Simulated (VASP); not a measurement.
# Cs (I4/mmm) in VASP: settings compared

One crystal, Cs, is run at these levels: r2SCAN+D3(BJ), PBE+D3(BJ), TB-mBJ; tasks: density of states, equation of state, optical spectrum.

All numbers are computed with VASP 6.6.1; they aren't measurements. Logs are shortened: lines on timing, memory, paths and dates and some standing lists are left out, and cuts for length are marked.

**1. Starting point**

Symmetry: I4/mmm, No. 139, tetragonal system. The conventional cell has a = 5.500 Å, b = 5.500 Å, c = 8.194 Å, α = 90.00°, β = 90.00°, γ = 90.00°.

This isn't the form of Cs at room conditions, which is bcc.

**2. Density of states, r2SCAN+D3(BJ)**

Input file run.py:

```python
from ase.calculators.vasp import Vasp
from ase.dft.dos import DOS
from ase.spacegroup import crystal

atoms = crystal(
    ['Cs'],
    basis=[[0.0, 0.0, 0.0]],
    spacegroup=139,
    setting=1,
    cellpar=[5.50015092, 5.50015092, 8.19447796, 90.0, 90.0, 90.0],
    primitive_cell=True,
)
calc = Vasp(
    directory='calc',
    xc='r2scan',
    pp='PBE',
    setups='recommended',
    prec='Accurate',
    encut=520,
    ediff=1e-06,
    ismear=-1,
    sigma=0.05,
    lreal=False,
    lasph=True,
    nelm=100,
    algo='Normal',
    isif=2,
    lwave=False,
    lcharg=False,
    lmixtau=True,
    ivdw=12,
    vdw_s6=1.0,
    vdw_s8=0.78981345,
    vdw_a1=0.49484001,
    vdw_a2=5.73083694,
    lorbit=11,
    kpts=[7, 7, 7],
    gamma=True,
    nbands=8,
    nelect=9.1,
)
atoms.calc = calc

print('energy (eV):', atoms.get_potential_energy())
print('free energy (eV):', atoms.get_potential_energy(force_consistent=True))
print('forces (eV/A):')
print(atoms.get_forces())
print('stress (eV/A^3, Voigt):', atoms.get_stress())
print('Fermi level (eV):', calc.get_fermi_level())
dos = DOS(calc, width=0.2, window=(-10, 10), npts=201)
print('E - E_F (eV), DOS (1/eV)')
for e, g in zip(dos.get_energies(), dos.get_dos()):
    print(f'{e:8.3f} {g:10.4f}')
```

Potentials or basis: VASP PAW PBE potentials, release 64 (Cs_sv).

Started as:

```
$ python run.py
```

What it wrote:

```text
energy (eV): -25.01768217
free energy (eV): -25.02368403
forces (eV/A):
[[ 0.  0. -0.]]
stress (eV/A^3, Voigt): [-0.00162962 -0.00162962 -0.00163348  0.         -0.         -0.        ]
Fermi level (eV): 0.41581023
E - E_F (eV), DOS (1/eV)
 -10.000     0.0000
  -9.900     0.0000
  -9.800     0.0000
  -9.700     0.0000
  -9.600     0.0000
  -9.500     0.0000
  -9.400     0.0000
  -9.300     0.0000
  -9.200     0.0000
  -9.100     0.0000
  -9.000     0.0000
  -8.900     0.0000
  -8.800     0.0000
  -8.700     0.0000
  -8.600     0.0000
  -8.500     0.0000
  -8.400     0.0000
  -8.300     0.0000
  -8.200     0.0000
  -8.100     0.0000
  -8.000     0.0000
  -7.900     0.0000
  -7.800     0.0000
  -7.700     0.0000
  -7.600     0.0000
  -7.500     0.0000
  -7.400     0.0000
  -7.300     0.0000
  -7.200     0.0000
  -7.100     0.0000
  -7.000     0.0000
  -6.900     0.0000
  -6.800     0.0000
  -6.700     0.0000
  -6.600     0.0000
  -6.500     0.0000
  -6.400     0.0000
  -6.300     0.0000
  -6.200     0.0000
  -6.100     0.0000
  -6.000     0.0000
  -5.900     0.0000
  -5.800     0.0000
  -5.700     0.0000
  -5.600     0.0000
  -5.500     0.0000
  -5.400     0.0000
  -5.300     0.0000
  -5.200     0.0000
  -5.100     0.0000
  -5.000     0.0000
  -4.900     0.0000
  -4.800     0.0000
  -4.700     0.0000
  -4.600     0.0000
  -4.500     0.0000
  -4.400     0.0000
  -4.300     0.0000
  -4.200     0.0000
  -4.100     0.0000
  -4.000     0.0000
  -3.900     0.0000
  -3.800     0.0000
  -3.700     0.0000
  -3.600     0.0000
  -3.500     0.0000
  -3.400     0.0000
  -3.300     0.0000
  -3.200     0.0000
  -3.100     0.0000
  -3.000     0.0000
  -2.900     0.0000
  -2.800     0.0000
  -2.700     0.0000
  -2.600     0.0000
  -2.500     0.0000
  -2.400     0.0000
  -2.300     0.0002
  -2.200     0.0012
  -2.100     0.0056
  -2.000     0.0198
  -1.900     0.0572
  -1.800     0.1306
  -1.700     0.2154
  -1.600     0.2555
  -1.500     0.2639
  -1.400     0.3261
  -1.300     0.4647
  -1.200     0.5928
  -1.100     0.5864
  -1.000     0.4595
  -0.900     0.4152
  -0.800     0.5864
  -0.700     0.8435
  -0.600     0.9758
  -0.500     0.9831
  -0.400     0.9607
  -0.300     0.8839
  -0.200     0.8086
  -0.100     0.9708
   0.000     1.4018
   0.100     1.7294
   0.200     1.6786
   0.300     1.4629
   0.400     1.4115
   0.500     1.5326
   0.600     1.6377
   0.700     1.7326
   0.800     2.0025
   0.900     2.4276
   1.000     2.7932
   1.100     3.0311
   1.200     3.1290
   1.300     3.0161
   1.400     2.7937
   1.500     2.5556
   1.600     2.1947
   1.700     1.7379
   1.800     1.4345
   1.900     1.4223
   2.000     1.5432
   2.100     1.5123
   2.200     1.3539
   2.300     1.4259
   2.400     1.8886
   2.500     2.5738
   2.600     3.2524
   2.700     3.6150
   2.800     3.3774
   2.900     2.6478
   3.000     1.7989
   3.100     1.1059
   3.200     0.6668
   3.300     0.4327
   3.400     0.2998
   3.500     0.2124
   3.600     0.1456
   3.700     0.0906
   3.800     0.0567
   3.900     0.0377
   4.000     0.0209
   4.100     0.0078
   4.200     0.0018
   4.300     0.0003
   4.400     0.0000
   4.500     0.0000
   4.600     0.0000
   4.700     0.0000
   4.800     0.0000
   4.900     0.0000
   5.000     0.0000
   5.100     0.0000
   5.200     0.0000
   5.300     0.0000
   5.400     0.0000
   5.500     0.0000
   5.600     0.0000
   5.700     0.0000
   5.800     0.0000
   5.900     0.0000
   6.000     0.0000
   6.100     0.0000
   6.200     0.0000
   6.300     0.0000
   6.400     0.0000
   6.500     0.0000
   6.600     0.0000
   6.700     0.0000
   6.800     0.0000
   6.900     0.0000
   7.000     0.0000
   7.100     0.0000
   7.200     0.0000
   7.300     0.0000
   7.400     0.0000
   7.500     0.0000
   7.600     0.0000
   7.700     0.0000
   7.800     0.0000
   7.900     0.0000
   8.000     0.0000
   8.100     0.0000
   8.200     0.0000
   8.300     0.0000
   8.400     0.0000
   8.500     0.0000
   8.600     0.0000
   8.700     0.0000
   8.800     0.0000
   8.900     0.0000
   9.000     0.0000
   9.100     0.0000
   9.200     0.0000
   9.300     0.0000
   9.400     0.0000
   9.500     0.0000
   9.600     0.0000
   9.700     0.0000
   9.800     0.0000
   9.900     0.0000
  10.000     0.0000
```

It took 4.7 min on 1 thread of Intel Xeon Platinum 8488C (Sapphire Rapids), shared host; peak memory 0.3 GiB.

These settings aren't checked as converged (typed here: NELECT = 9.100000; NBANDS = 8): the numbers below hold their error.

What came out:

```
Free energy                                           : -25.0237 eV
Band gap on the k mesh                                : none (metal or under the smearing width)
Valence electrons inside the program's atomic spheres : Cs 6.58
Dispersion energy per atom                            : -0.038 eV
```

Caveat: the cell is charged against a uniform background, so pressure and absolute levels hang on convention; the PAW data sets were made with another functional, which shifts forces and pressure a little; pairwise dispersion overbinds metals, which lowers pressure and volume.

**3. Equation of state, PBE+D3(BJ)**

Input file run.py:

```python
from ase import Atoms
from ase.calculators.vasp import Vasp
from ase.eos import EquationOfState
from ase.io import Trajectory
from ase.units import GPa

atoms = Atoms(
    ['Cs'],
    cell=[[-2.75007546, 2.75007546, 4.09723898], [2.75007546, -2.75007546, 4.09723898], [2.75007546, 2.75007546, -4.09723898]],
    scaled_positions=[[0.0, 0.0, 0.0]],
    pbc=True,
)
calc = Vasp(
    directory='calc',
    xc='pbe',
    pp='PBE',
    setups='gw',
    prec='Accurate',
    encut=550,
    ediff=1e-06,
    ismear=0,
    sigma=0.1,
    lreal=False,
    lasph=True,
    nelm=60,
    algo='Fast',
    isif=2,
    lwave=False,
    lcharg=False,
    ivdw=12,
    isym=1,
    kpts=[7, 7, 7],
    gamma=False,
)
atoms.calc = calc
cell = atoms.cell.copy()
volumes, energies = [], []
traj = Trajectory('eos.traj', 'w')
for x in [0.94, 0.96, 0.98, 1.0, 1.02, 1.04, 1.06]:
    atoms.set_cell(cell * x ** (1 / 3), scale_atoms=True)
    volumes.append(atoms.get_volume())
    energies.append(atoms.get_potential_energy())
    traj.write(atoms)
    print(f'{x:5.2f} {volumes[-1]:12.5f} {energies[-1]:14.6f}')

v0, e0, B = EquationOfState(volumes, energies, eos='birchmurnaghan').fit()
print(f'V0 = {v0:.4f} A^3, E0 = {e0:.6f} eV, B = {B / GPa:.2f} GPa')
```

Potentials or basis: VASP PAW PBE potentials, release 64 (Cs_sv_GW).

Started as:

```
$ python run.py
```

Run time: 5 min. Hardware: 1 thread of Intel Xeon Platinum 8488C (Sapphire Rapids), shared host; peak memory 0.36 GiB.

Results (log left out):

| Property | Result |
| --- | --- |
| Equilibrium volume | 109.77 Å³/atom (rough: see the caveat) |
| Bulk modulus at fixed shape and positions | 2.2 GPa (rough) |

Energy against volume, from the lowest point:
| volume (Å³/atom) | energy (meV/atom) |
| --- | --- |
| 116.511 | 0.00 |
| 118.990 | 2.11 |
| 121.469 | 4.74 |
| 123.948 | 7.86 |
| 126.427 | 11.40 |
| 128.906 | 15.34 |
| 131.385 | 19.63 |

Caveat: the minimum lies near or beyond the end of the volumes run; the cell was scaled at fixed shape and fractional positions, which overstates the stiffness of a crystal with free parameters, most of all of layers and chains. The run has no spin-orbit coupling, so splittings on Cs are missing.

(Part 1 of 2 ends here.)
